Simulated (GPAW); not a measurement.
Re:

```
Re
1.0
     2.76080    0.00000    0.00000
    -1.38040    2.39092    0.00000
     0.00000    0.00000    4.45820
Re
2
Direct
  0.66667 0.33333 0.75000
  0.33333 0.66667 0.25000
```

- Program: GPAW 26.7.0
- Task: relaxation of cell and atoms
- Functional: revPBE
- Potentials or basis: the program's PAW data sets (release 1.2.1) made for this functional
- Cutoff: 600 eV
- Basis: pw
- k mesh: 8 × 8 × 4
- Occupations: fermi-dirac, width 0.05 eV
- Spin: no spin polarisation

At the start: pressure 9.3 GPa; volume 14.71 Å³/atom.

**Question.** Where does the relaxation end?

**Answer.** Over 4 steps the energy falls by 11.7 meV/atom and the volume is 15.09 Å³/atom (+2.6 %); space group P6_3/mmc (No. 194, to 0.05 Å).

Step by step:
```tsv
step	energy change (eV)	largest force (eV/Å)	pressure (GPa)	volume (Å³)
1	0.0000	0.0000	9.32	29.43
2	-0.0210	0.0000	2.36	29.97
3	-0.0232	0.0000	-0.03	30.17
4	-0.0235	0.0000	-0.15	30.18
```

Final structure:
```
Re
1.0
     2.77942    0.00000    0.00000
    -1.38971    2.40705    0.00000
     0.00000    0.00000    4.51163
Re
2
Direct
  0.66667 0.33333 0.75000
  0.33333 0.66667 0.25000
```

Caveat: the real-space grid changes only in steps as the cell moves.

The revPBE cell relaxation behind this (2 atoms in its input) needed 50 s (wall time) on one thread of Arm Neoverse V2. The host was shared with other jobs, which can slow a run.
